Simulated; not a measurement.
## CaF2 (Fm-3m), a vibration from a frozen displacement

All numbers below come from DFT r2SCAN, scalar-relativistic, plane waves, PAW. Cutoff 500 eV, Γ-centred 4×4×4 k-points, Gaussian smearing of 0.05 eV. No spin polarisation. Energies are free energies at this smearing, counted from the undisturbed cell; pressure is positive in compression.

Reference structure (as given, not relaxed at this level; it stands at -1.1 GPa):

```
Ca F
1.0
     5.46250    0.00000    0.00000
     0.00000   -5.46250    0.00000
     0.00000    0.00000   -5.46250
Ca F
4 8
Direct
  0.00000 0.50000 0.50000
  0.50000 0.00000 0.50000
  0.50000 0.50000 0.00000
  0.00000 0.00000 0.00000
  0.25000 0.25000 0.25000
  0.75000 0.75000 0.25000
  0.75000 0.25000 0.75000
  0.25000 0.75000 0.75000
  0.75000 0.75000 0.75000
  0.25000 0.25000 0.75000
  0.25000 0.75000 0.25000
  0.75000 0.25000 0.25000
```

Atom 5 (F) is moved by x along the Cartesian unit vector (0.000, 0.000, 1.000); the cell and all other atoms stay fixed. The cell's volume is 163.00 Å³; the moved atoms weigh 18.998 u together and the others 293.301 u. Some rows repeat others by symmetry and weren't run.

| x (Å) | ΔE (meV/cell) | total force on the moved atoms along the move (eV/Å) | pressure (GPa) |
| --- | --- | --- | --- |
| -0.1000 | 25.54 | 0.5126 | -1.0464 |
| -0.0875 | 19.54 | 0.4475 | -1.0628 |
| -0.0750 | 14.35 | 0.3831 | -1.0769 |
| -0.0625 | 9.96 | 0.3193 | -1.0889 |
| -0.0500 | 6.37 | 0.2555 | -1.0986 |
| -0.0375 | 3.57 | 0.1913 | -1.1062 |
| -0.0250 | 1.58 | 0.1271 | -1.1117 |
| -0.0125 | 0.40 | 0.0633 | -1.1149 |
| 0.0000 | 0.00 | 0.0000 | -1.1160 |
| 0.0125 | 0.40 | -0.0633 | -1.1149 |
| 0.0250 | 1.58 | -0.1271 | -1.1117 |
| 0.0375 | 3.57 | -0.1913 | -1.1062 |
| 0.0500 | 6.37 | -0.2555 | -1.0986 |
| 0.0625 | 9.96 | -0.3193 | -1.0889 |
| 0.0750 | 14.35 | -0.3831 | -1.0769 |
| 0.0875 | 19.54 | -0.4475 | -1.0628 |
| 0.1000 | 25.54 | -0.5126 | -1.0464 |

**Question.** What frequency belongs to this motion?

**Answer.** The force constant is k = −dF/dx = 5.064 eV/Å², from the parabola through x = -0.0125, 0 and 0.0125. In every cell the moved atoms swing against the rest, so the mass is μ = m₁m₂/(m₁ + m₂) = 17.843 u, and ν̃ = 521.5 cm⁻¹ × √(|k|/μ) = 278 cm⁻¹, at this cell's pressure of -1.1 GPa. The pattern needn't be a normal mode: ν̃² is then a weighted mean of the squared nonzero frequencies at the zone centre of this cell, taken without macroscopic field, so it lies between the lowest and the highest of them.

**Question.** How far does the harmonic law reach?

**Answer.** At x = -0.100 Å, kx²/2 = 25.32 meV against the computed 25.54 meV (+0.9 %): the well is still close to harmonic there.

The fluoride ion sits in a stiff, nearly parabolic well, held mainly by closed-shell repulsion from the surrounding Ca ions. The well is even in x because the tetrahedral site has a fourfold rotoinversion axis along this direction. Cubic site symmetry makes the harmonic force constant the same in every direction, but not the anharmonicity: along a body diagonal, towards or away from a Ca neighbour, a cubic term is allowed that this scan cannot see.

The pressure rises from -1.1160 to -1.0464 GPa at the largest displacement, which means that the force constant grows as the cell shrinks, as expected for short-range repulsion. Relaxing the stretched cell would therefore probably raise the frequency somewhat.

Moving one fluoride ion mixes the Raman-active motion of the two fluorine sublattices against each other, the infrared-active motion of Ca against F, and zone-boundary modes folded in by the conventional cell. The value of 278 cm⁻¹ plausibly falls between the known transverse infrared and Raman frequencies, but should not be assigned to either line.

Run times: 9 of the runs behind this (r2SCAN single point; inputs of 12 atoms) took 10 to 20 s of wall time each (median 20 s), on 2 threads of Arm Neoverse V1 or Arm Neoverse V2. Launch command: `dft run input.yaml --threads 2 --pin off --max-ram 5120MiB --backend cpu --events-out ev --progress --plain --runs-dir out`. The hosts were shared, and the program was a development build.
